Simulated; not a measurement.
# Co2Ge (P6_3/mmc): notebook

Runs on Co2Ge. Level: PBEsol. Tasks: single point.

Program: an electronic-structure code. These are calculated values, not measurements. Logs are shortened: lines on timing, memory, paths and dates and some standing lists are left out, and cuts for length are marked.

### 1 Starting point

It takes space group P6_3/mmc (No. 194, hexagonal). Conventional cell: a = 4.005 Å, b = 4.005 Å, c = 5.015 Å, α = 90.00°, β = 90.00°, γ = 120.00°. Around Ge (site symmetry -6m2) lie 11 Co at 2.31 to 2.63 Å. Around Co (site symmetry -6m2) lie 5 Ge at 2.31 to 2.51 Å and 6 Co at 2.63 Å. Co (site symmetry -3m) is surrounded by 8 Co at 2.51 to 2.63 Å and 6 Ge at 2.63 Å.

The cell is a database's computed one.

### 2 Single point, PBEsol, collinear spin, ferromagnetic start

The input, input.yaml:

```yaml
crystal:
  lattice:
    - [4.0052799007, 0.0, 0.0]
    - [-2.0026399504, 3.4686741433, 0.0]
    - [0.0, 0.0, 5.015049]
  atoms:
    - { symbol: Ge, position: [0.6666666667, 0.3333333333, 0.75] }
    - { symbol: Ge, position: [0.3333333333, 0.6666666667, 0.25] }
    - { symbol: Co, position: [0.3333333333, 0.6666666667, 0.75], spin: 2.5 }
    - { symbol: Co, position: [0.0, 0.0, 0.0], spin: 2.5 }
    - { symbol: Co, position: [0.0, 0.0, 0.5], spin: 2.5 }
    - { symbol: Co, position: [0.6666666667, 0.3333333333, 0.25], spin: 2.5 }
hamiltonian:
  xc: pbesol
  pseudopotentials: { kind: paw }
magnetization:
  spin_polarized: true
  initial_magnetization: 10.0
  spin_locking: { lock_magnetization: hard }
kpoints:
  mp_grid: { grid: [7, 7, 5] }
scf:
  occupations: { method: fermi_dirac, width: 0.05 }
  lower_state_search: "off"
output:
  forces: true
  stress: true
  eigenvalues: true
```

Potentials or basis: built-in PAW.

On the command line:

```
$ dft run input.yaml --threads 2 --pin off --max-ram 5632MiB --backend cpu --events-out ev --progress --plain --runs-dir out
```

Output:

```text
Warning: output.stress: scf.convergence.dr2_threshold = 1e-7 eV (the SCF's general default) is looser than the 6e-10 eV advised for a printed stress (1e-10 eV for each atom of the cell: 6). What an SCF threshold leaves in a stress goes as its square root, and in the free energy as the threshold itself, and one threshold admits the most on a small cell: of the crystals measured, under no hybrid functional and no lock of the moments, on runs that ended without the residual-converged pass, on stresses that held no estimate of that error, the worst erred by over 100 MPa in a component at 1e-7 eV an atom and by under 5 at 1e-10. Set scf.convergence.dr2_threshold to 6e-10 eV or tighter. The threshold is an SCF's pass mark: one that does not reach it within its budget of iterations ends unconverged, or closes short of it on a stop that the run arms, and scf.convergence.dr2_threshold's page says what that costs each kind of run
Warning: RAYON_NUM_THREADS=2 ignored (pool sized by the plan → 2); use --threads N
Engine: dft, aarch64-unknown-linux-gnu
Pseudopotentials: kind: paw
Pseudopotential: Ge, paw, valence charge 14, recommended cutoff 420 eV (normal), Ge.paw
Pseudopotential: Co, paw, valence charge 17, recommended cutoff 420 eV (normal), Co.paw
Functional definition: PBEsol
  exchange = pbesol_x
  correlation = pbesol_c
Crystal: 6 atoms, lattice volume = 69.674 Å³
Basis set: ecut = 420 eV, 1385 PW (Γ), exchange–correlation on 54×54×72 points (8 copies of the dense FFT grid, shifted against one another)
Bands: 64, of which v1, the nominal top of the filled ones, is band 48 counted from 1 (47 counted from 0)
Symmetry: 24 space group operations
Space group: P63/mmc (ITA 194), of the structure as read, at distance tolerance 4.1e-5 Å
Magnetic group: BNS 194.263 (UNI 1493), of the structure as read, at distance tolerance 4.1e-5 Å
k-points: 24 of 245
Non-local potential: Ge, projectors of the file, l = 0: 2, l = 1: 2, l = 2: 3, l = 3: 1
Non-local potential: Co, projectors of the file, l = 0: 3, l = 1: 2, l = 2: 3, l = 3: 1
PAW form: soft (Blöchl's): semilocal exchange-correlation on the pseudo side does not see the compensation charge
PAW frozen core: Ge, regenerated for the run's functional, and the local potential with it (the file was generated under x = pbe(κ = 0.804, μ = 0.2195149727645171), c = pbe(β = 0.06672455060314922))
PAW frozen core: Co, regenerated for the run's functional, and the local potential with it (the file was generated under x = pbe(κ = 0.804, μ = 0.2195149727645171), c = pbe(β = 0.06672455060314922))
PAW one-centre angular grid: Ge, 590 points (default); XC on 64 Gauss nodes
PAW one-centre angular grid: Co, 590 points (default); XC on 64 Gauss nodes
Initial density: superposition of atomic densities (chi_scale 0.1, normalization cell)
Starting moments: Σ|m| = 10 μB on 4 of 6 sites
Initial wavefunctions: pseudopotential atomic-orbital guess
Functional: x = pbesol(κ = 0.804, μ = 0.12345679012345678), c = pbesol(β = 0.046)
SCF iter   1: F=—  HF=-28874.974386 eV  |F-HF|=—  |Δ(HF+E_count)|=         —  Δρ=1.11e-1 (↑1.88e-2 ↓1.11e-1)  dr2=7.48e0  dr2_m=2.13e0  M=10.000 μB ∫|m|=10.009 μB  β_m=0.30  ethr=3.10e-3  ⟨swp⟩=5.7  Hψ=10015  notcnv=0  defer=3
preconditioner: auto → Kerker (q_TF=auto, 2.878 Å⁻¹)  [metal: Δε(μ)=0.014 eV  Ē_g=15.636 eV  σ=0.050 eV  W_gap=0.07  n_scr=22 (ndim 8)  ℏωp=35.6 eV  f_vac=0.000  D(μ)=6.62/eV (n_scr^D=84)]
spin=Collinear: Kerker preconditioning applied to the charge; magnetization (m = ρ↑ − ρ↓) channel mixes plain (no charge-response kernel on spin).
SCF iter   2: F=—  HF=-28875.848906 eV  |F-HF|=—  |Δ(HF+E_count)|=   8.75e-1  Δρ=2.09e-1 (↑3.68e-2 ↓2.09e-1)  dr2=3.31e1  dr2_m=5.07e0  M=10.000 μB ∫|m|=10.006 μB  β_m=0.16  ethr=3.10e-3  ⟨swp⟩=2.2  Hψ=4793  notcnv=0  defer=256  recentre
SCF iter   3: F=—  HF=-28874.869557 eV  |F-HF|=—  |Δ(HF+E_count)|=   9.79e-1  Δρ=7.06e-2 (↑1.57e-2 ↓7.06e-2)  dr2=2.85e0  dr2_m=9.58e-1  M=10.000 μB ∫|m|=10.010 μB  β_m=0.09  ethr=3.10e-3  ⟨swp⟩=2.1  Hψ=4041  notcnv=0  defer=254
SCF iter   4: F=—  HF=-28874.845473 eV  |F-HF|=—  |Δ(HF+E_count)|=   2.41e-2  Δρ=1.91e-2 (↑1.43e-2 ↓1.91e-2)  dr2=1.92e-1  dr2_m=1.16e-1  M=10.000 μB ∫|m|=10.011 μB  β_m=0.28  ethr=2.97e-3  ⟨swp⟩=2.0  Hψ=3911  notcnv=0  defer=257
SCF iter   5: F=—  HF=-28874.928737 eV  |F-HF|=—  |Δ(HF+E_count)|=   8.33e-2  Δρ=2.18e-2 (↑2.87e-3 ↓2.18e-2)  dr2=3.21e-1  dr2_m=6.33e-2  M=10.000 μB ∫|m|=10.015 μB  β_m=0.34  ethr=2.00e-4  ⟨swp⟩=2.1  Hψ=4988  notcnv=0  defer=260
SCF iter   6: F=—  HF=-28874.921817 eV  |F-HF|=—  |Δ(HF+E_count)|=   6.92e-3  Δρ=1.03e-2 (↑1.35e-3 ↓1.03e-2)  dr2=7.05e-2  dr2_m=1.53e-2  M=10.000 μB ∫|m|=10.016 μB  β_m=0.57  ethr=2.00e-4  ⟨swp⟩=2.0  Hψ=3268  notcnv=0  defer=260
SCF iter   7: F=—  HF=-28874.921146 eV  |F-HF|=—  |Δ(HF+E_count)|=   6.71e-4  Δρ=6.83e-3 (↑1.08e-3 ↓6.83e-3)  dr2=3.42e-2  dr2_m=6.25e-3  M=10.000 μB ∫|m|=10.016 μB  β_m=0.53  ethr=7.34e-5  ⟨swp⟩=1.5  Hψ=2967  notcnv=0  defer=260
SCF iter   8: F=—  HF=-28874.919382 eV  |F-HF|=—  |Δ(HF+E_count)|=   1.76e-3  Δρ=8.84e-4 (↑3.12e-4 ↓8.84e-4)  dr2=4.36e-4  dr2_m=8.82e-5  M=10.000 μB ∫|m|=10.016 μB  β_m=0.76  ethr=3.56e-5  ⟨swp⟩=1.7  Hψ=2971  notcnv=0  defer=260
SCF iter   9: F=—  HF=-28874.919526 eV  |F-HF|=—  |Δ(HF+E_count)|=   1.44e-4  Δρ=1.50e-3 (↑2.10e-4 ↓1.50e-3)  dr2=1.64e-3  dr2_m=2.78e-4  M=10.000 μB ∫|m|=10.016 μB  β_m=0.76  ethr=4.54e-7  ⟨swp⟩=2.0  Hψ=3647  notcnv=0  defer=260
SCF iter  10: F=—  HF=-28874.919463 eV  |F-HF|=—  |Δ(HF+E_count)|=   6.30e-5  Δρ=6.96e-5 (↑4.37e-5 ↓6.96e-5)  dr2=2.18e-6  dr2_m=1.44e-6  M=10.000 μB ∫|m|=10.016 μB  β_m=0.80  ethr=4.54e-7  ⟨swp⟩=1.1  Hψ=2824  notcnv=0  defer=260
SCF iter  11: F=—  HF=-28874.919483 eV  |F-HF|=—  |Δ(HF+E_count)|=   2.02e-5  Δρ=3.17e-4 (↑3.04e-5 ↓3.17e-4)  dr2=6.96e-5  dr2_m=1.34e-5  M=10.000 μB ∫|m|=10.016 μB  β_m=0.80  ethr=2.27e-9  ⟨swp⟩=2.0  Hψ=5157  notcnv=0  defer=260
SCF iter  12: F=—  HF=-28874.919481 eV  |F-HF|=—  |Δ(HF+E_count)|=   2.20e-6  Δρ=4.17e-5 (↑9.30e-6 ↓4.17e-5)  dr2=1.06e-6  dr2_m=2.70e-7  M=10.000 μB ∫|m|=10.016 μB  β_m=0.76  ethr=2.27e-9  ⟨swp⟩=2.0  Hψ=4350  notcnv=0  defer=260
SCF iter  13: F=-28874.919481 eV  HF=-28874.919481 eV  |F-HF|=2.63e-8  |Δ(HF+E_count)|=   8.76e-8  Δρ=6.10e-6 (↑3.77e-6 ↓6.10e-6)  dr2=4.02e-8  dr2_m=1.51e-9  M=10.000 μB ∫|m|=10.016 μB  ethr=1.04e-10  ⟨swp⟩=8.0  Hψ=12526  notcnv=0
SCF 1 converged in 13 iterations: F = -28874.919481 eV  dr2 = 4.02e-8
SCF converged after 13 iterations
Stability checked in part: among states of this total moment the steps that led to this state did not find it unstable. No probe was made; neither looks for a lower state of another moment (fixed_total_moment; see scf.lower_state_search)
Magnetization: 10.0000 μB (53.0000 up, 43.0000 down)
Absolute magnetization: 10.0010 μB (∫|ρ↑−ρ↓|, with the PAW one-centre terms)
Spin contamination: 0.0505 ħ² per cell (⟨S²⟩ above its minimum at these occupations)
Per-site moments (μB) at R_I (Å): [(0.22555901759015834, 0.9538853894038443), (0.22555901759015815, 0.9538853894038443), (2.036304397381746, 0.9538853894038443), (2.336290523099051, 1.03435385625), (2.33629052309905, 1.03435385625), (2.036304397381746, 0.9538853894038443)]
Free energy (F): -28874.919481 eV
Harris-Foulkes:  -28874.919481 eV  (|F-HF|=2.63e-8)
Internal energy: -28874.844334 eV  (E = F + TS)
E sigma→0 (E₀):  -28874.881908 eV
Entropy (-TS):   -0.075147 eV (-12.524 meV/atom)
Fermi energy:    19.051744 (↑ 20.593904, ↓ 17.509585) eV
--- Per-component energies (eV) ---
  E_band       = -1070.616818
  E_kinetic    = 2042.073797
  E_local      = -15296.124115  (includes V_loc(G=0)·N_el)
  E_nonlocal   = 2679.986001
  E_hartree    = 6518.927060
  E_xc         = -784.758989
  E_vxc        = -952.502909  (∫ρ·V_xc dr)
  E_paw        = -9894.289649  (= ΣΔE_a)
  E_vpaw       = -2581.887562  (= ΣTr[D̂ρ^β])
  E_aug_tail   = 0.000789  (compensation charges beyond the density's cutoff)
  E_ewald      = -14143.248777
  E_core_change = 2.589549  (= ΣΔE_core)
  E_smearing   = -0.075147  (= −TS)
  E_closure    = 0.000000  (closes the sum)
  Σ components = -28874.919481   (vs F -28874.919481, Δ=0.00e0)
--- Forces (eV/Å), atoms counted from 1 ---
  atom   1  Ge     0.00000000     0.00000000    -0.00000000
  atom   2  Ge    -0.00000000    -0.00000000     0.00000000
  atom   3  Co    -0.00000000    -0.00000000     0.00000000
  atom   4  Co     0.00000000    -0.00000000    -0.00000000
  atom   5  Co    -0.00000000    -0.00000000     0.00000000
  atom   6  Co     0.00000000     0.00000000    -0.00000000
  max |Σ_I F_I| component: 9.25e-18 eV/Å
--- Stress (GPa, compression-positive) ---
       27.296715      -0.000000      -0.000000
       -0.000000      27.296715      -0.000000
       -0.000000      -0.000000      12.477657
  P = ⅓ Tr σ = 22.3570 GPa (223.570 kbar)
--- Band table (eV; the first three rows and the last of 48) ---
  k-point 0 ↑: bands = ["-78.8649", "-78.8485", "-78.1728", "-78.1725", "-42.2815", "-42.2815", "-42.2731", "-42.2634", "-42.2634", "-42.1210", "-41.6118", "-41.6042", "-41.5943", "-41.5943", "-41.5888", "-41.5888", "-5.7788", "-5.7693", "-5.7542", "-5.7542", "-5.7536", "-5.7536", "-5.7530", "-5.7530", "-5.7162", "-5.7162", "5.1408", "9.1692", "11.6151", "12.2610", "12.2610", "13.2357", "13.5373", "13.5373", "13.7063", "13.7063", "13.7690", "13.7690", "15.1056", "15.1056", "15.2658", "15.2658", "15.3658", "15.5445", "15.5445", "16.1808", "16.1808", "16.4165", "16.9385", "20.1058", "20.2691", "20.2691", "20.6777", "20.6777", "21.3064", "22.1861", "22.5672", "22.5672", "26.4274", "26.4274", "27.1497", "27.7416", "27.7416", "28.6345"]
  k-point 1 ↑: bands = ["-78.8633", "-78.8501", "-78.1728", "-78.1726", "-42.2797", "-42.2797", "-42.2651", "-42.2651", "-42.2587", "-42.1356", "-41.6111", "-41.6050", "-41.5938", "-41.5938", "-41.5894", "-41.5894", "-5.7762", "-5.7684", "-5.7591", "-5.7591", "-5.7556", "-5.7556", "-5.7439", "-5.7439", "-5.7181", "-5.7181", "5.3789", "8.4172", "12.1446", "12.3282", "12.3282", "13.2328", "13.2328", "13.3425", "13.7793", "13.7793", "13.8570", "13.8570", "15.1610", "15.1610", "15.2210", "15.3152", "15.3152", "15.5848", "15.5848", "15.9567", "16.1256", "16.1256", "17.8313", "20.2443", "20.3894", "20.3894", "20.4409", "20.9256", "20.9256", "22.2259", "22.2259", "23.0225", "24.8676", "24.8676", "26.3114", "27.6216", "29.4273", "29.4273"]
  k-point 2 ↑: bands = ["-78.8592", "-78.8542", "-78.1727", "-78.1726", "-42.2752", "-42.2752", "-42.2696", "-42.2696", "-42.2207", "-42.1737", "-41.6093", "-41.6070", "-41.5924", "-41.5924", "-41.5907", "-41.5907", "-5.7710", "-5.7680", "-5.7605", "-5.7605", "-5.7586", "-5.7586", "-5.7332", "-5.7332", "-5.7239", "-5.7239", "6.0740", "7.1539", "12.5267", "12.5267", "12.8426", "12.8426", "12.9314", "13.4087", "13.8231", "13.8231", "13.8816", "13.8816", "15.0461", "15.2725", "15.2725", "15.3414", "15.3414", "15.3775", "15.7493", "15.7493", "15.9678", "15.9678", "19.0106", "19.6359", "20.7509", "20.7509", "21.2397", "21.2397", "21.2602", "22.0092", "22.0092", "23.1798", "23.1798", "23.2158", "25.1680", "25.3353", "31.3998", "31.3998"]
  k-point 23 ↓: bands = ["-76.1545", "-76.1491", "-75.8326", "-75.8325", "-39.6261", "-39.6250", "-39.6150", "-39.6138", "-39.6123", "-39.5586", "-39.3222", "-39.3193", "-39.3191", "-39.3181", "-39.2759", "-39.2757", "-5.6786", "-5.6779", "-5.6742", "-5.6735", "-5.6718", "-5.6700", "-5.6600", "-5.6484", "-5.6465", "-5.6447", "8.7651", "9.1092", "11.9693", "12.0479", "12.8293", "13.5516", "15.0244", "15.0432", "15.8257", "15.9399", "16.0189", "16.0350", "16.4076", "16.4160", "16.9224", "17.0624", "17.4182", "17.5735", "17.6405", "17.6503", "17.7199", "17.8049", "18.1925", "18.3450", "18.9229", "19.0544", "22.9689", "23.9796", "25.1819", "25.6691", "26.0533", "26.1731", "26.8679", "27.9840", "28.0075", "29.2677", "29.8478", "30.4458"]
```

Wall time 8.1 s (2 threads of Arm Neoverse V2, shared host); peak memory 0.46 GiB.

Results:

* Free energy: -28874.9195 eV
* Pressure: 22.4 GPa
* Net moment: 10.00 μB per cell
* Absolute moment: 10.00 μB per cell
* Site moments: Ge +0.23; Co +2.04, +2.34 μB

Caveat: the total moment is fixed, so each spin has its own Fermi level; the PAW data sets come from PBE, with cores solved anew for the run's functional, which leaves a small shift of forces and pressure; the thresholds are loose for stress.

### 3 Single point, PBEsol, collinear spin, ferromagnetic start

The input, input.yaml:

```yaml
crystal:
  lattice:
    - [4.0052799007, 0.0, 0.0]
    - [-2.0026399504, 3.4686741433, 0.0]
    - [0.0, 0.0, 5.015049]
  atoms:
    - { symbol: Ge, position: [0.6666666667, 0.3333333333, 0.75] }
    - { symbol: Ge, position: [0.3333333333, 0.6666666667, 0.25] }
    - { symbol: Co, position: [0.3333333333, 0.6666666667, 0.75], spin: 3.0 }
    - { symbol: Co, position: [0.0, 0.0, 0.0], spin: 3.0 }
    - { symbol: Co, position: [0.0, 0.0, 0.5], spin: 3.0 }
    - { symbol: Co, position: [0.6666666667, 0.3333333333, 0.25], spin: 3.0 }
hamiltonian:
  xc: pbesol
  pseudopotentials: { kind: paw }
magnetization:
  spin_polarized: true
  initial_magnetization: 12.0
  spin_locking: { lock_magnetization: hard }
kpoints:
  mp_grid: { grid: [7, 7, 5] }
scf:
  occupations: { method: fermi_dirac, width: 0.05 }
  lower_state_search: "off"
output:
  forces: true
  stress: true
  eigenvalues: true
```

Potentials or basis: built-in PAW.

On the command line:

```
$ dft run input.yaml --threads 2 --pin off --max-ram 5632MiB --backend cpu --events-out ev --progress --plain --runs-dir out
```

It took 9.7 s on 2 threads of Arm Neoverse V2, shared host; peak memory 0.47 GiB.

Results (log left out):

| Property | Result |
| --- | --- |
| Free energy | -28871.2235 eV |
| Pressure | 35.0 GPa |
| Net moment | 12.00 μB per cell |
| Absolute moment | 12.00 μB per cell |
| Site moments | Ge +0.35; Co +2.38, +2.60 μB |

Stress tensor (GPa, compression positive):
```
40.54  0.00  0.00
 0.00 40.54  0.00
 0.00  0.00 23.96
```

Caveat: the pressure on the cell as given is tens of GPa; the total moment is fixed, so each spin has its own Fermi level; the PAW data sets come from PBE, with cores solved anew for the run's functional, which leaves a small shift of forces and pressure; the thresholds are loose for stress.

### 4 Single point, PBEsol, collinear spin, ferromagnetic start

The input, input.yaml:

```yaml
crystal:
  lattice:
    - [4.0052799007, 0.0, 0.0]
    - [-2.0026399504, 3.4686741433, 0.0]
    - [0.0, 0.0, 5.015049]
  atoms:
    - { symbol: Ge, position: [0.6666666667, 0.3333333333, 0.75] }
    - { symbol: Ge, position: [0.3333333333, 0.6666666667, 0.25] }
    - { symbol: Co, position: [0.3333333333, 0.6666666667, 0.75], spin: 4.0 }
    - { symbol: Co, position: [0.0, 0.0, 0.0], spin: 4.0 }
    - { symbol: Co, position: [0.0, 0.0, 0.5], spin: 4.0 }
    - { symbol: Co, position: [0.6666666667, 0.3333333333, 0.25], spin: 4.0 }
hamiltonian:
  xc: pbesol
  pseudopotentials: { kind: paw }
magnetization:
  spin_polarized: true
  initial_magnetization: 16.0
  spin_locking: { lock_magnetization: hard }
kpoints:
  mp_grid: { grid: [7, 7, 5] }
scf:
  occupations: { method: fermi_dirac, width: 0.05 }
  lower_state_search: "off"
output:
  forces: true
  stress: true
  eigenvalues: true
  write_density: true
  write_potential: true
  elf: true
  volumetric_format: npy
```

On the command line:

```
$ dft run input.yaml --threads 2 --pin off --max-ram 5632MiB --backend cpu --events-out ev --progress --plain --runs-dir out
```

Run time: 11 s. Hardware: 2 threads of Arm Neoverse V2, shared host; peak memory 0.48 GiB.

It converged, with:

- Free energy: -28860.0230 eV
- Pressure: 65.5 GPa
- Net moment: 16.00 μB per cell
- Absolute moment: 16.00 μB per cell
- Site moments: Ge +0.56; Co +2.98, +3.14 μB

Stress tensor (GPa, compression positive):
```
71.62  0.00  0.00
 0.00 71.62  0.00
 0.00  0.00 53.14
```

Caveat: the pressure on the cell as given is tens of GPa; the total moment is fixed, so each spin has its own Fermi level; the PAW data sets come from PBE, with cores solved anew for the run's functional, which leaves a small shift of forces and pressure; the thresholds are loose for stress.

### 5 Overview

```tsv
fixed moment (μB)	pressure (GPa)	moment (μB)
10.0	22.4	10.00
12.0	35.0	12.00
16.0	65.5	16.00
```

Alike in all rows: task single point; level PBEsol; potentials or basis built-in PAW; spin collinear, ferromagnetic start; cell as given; k mesh 7 × 7 × 5; cutoff (eV) 420; smearing fermi-dirac 0.05 eV.

Caveats: the total moment is fixed, so each spin has its own Fermi level; the PAW data sets come from PBE, with cores solved anew for the run's functional, which leaves a small shift of forces and pressure; the thresholds are loose for stress; the pressure on the cell as given is tens of GPa (some runs).

Absolute energies hang on the potentials; compare differences alone.
